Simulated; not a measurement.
## Two states of CrF3

```xyz
8
Lattice="2.3422 1.3523 4.4344 -2.3422 1.3523 4.4344 0.0000 -2.7045 4.4344" Properties=species:S:1:pos:R:3 pbc="T T T"
Cr    0.0000    0.0000    0.0000
Cr    0.0000    0.0000    6.6515
F     0.7495    1.3523    7.7601
F    -1.5458   -0.0270    7.7601
F     0.7963   -1.3252    7.7601
F    -0.7495   -1.3523    5.5430
F     1.5458    0.0270    5.5430
F    -0.7963    1.3252    5.5430
```

Level: r2SCAN; 500 eV; 5×5×5 Γ-centred mesh; fermi-dirac occupations (width 0.1 eV); the program, fixed geometry.

State A: Cr1 up, Cr2 down (collinear spin). State B: Cr1 up, Cr2 up (collinear spin).

Task: Compare the two self-consistent states.

Result: They are level within 1 meV an atom.

```
state  free energy (meV/atom)  largest moment in a small sphere (μB)  net moment (μB/cell)  gap on mesh (eV)  pressure (GPa)  largest force (eV/Å)
    A                     0.0                                   2.37                  0.00              3.12             3.8                  0.17
    B                     0.6                                   2.40                  6.00              2.57             4.2                  0.12
```

Origin: a database entry at a rescaled volume. Caveats: an odd or shifted mesh can miss the band edges, so this level's true gap may be smaller.

Of two timed runs behind this (inputs of 8 atoms), the shorter needed 53 s of wall time and the longer 65 s, on one thread of AMD EPYC 9R14 (Zen 4). Launch command: `dft run input.yaml --threads 1 --pin off --max-ram 2560MiB --backend cpu --events-out ev --progress --plain --runs-dir out`. The hosts were shared with other jobs. The program was a development build.
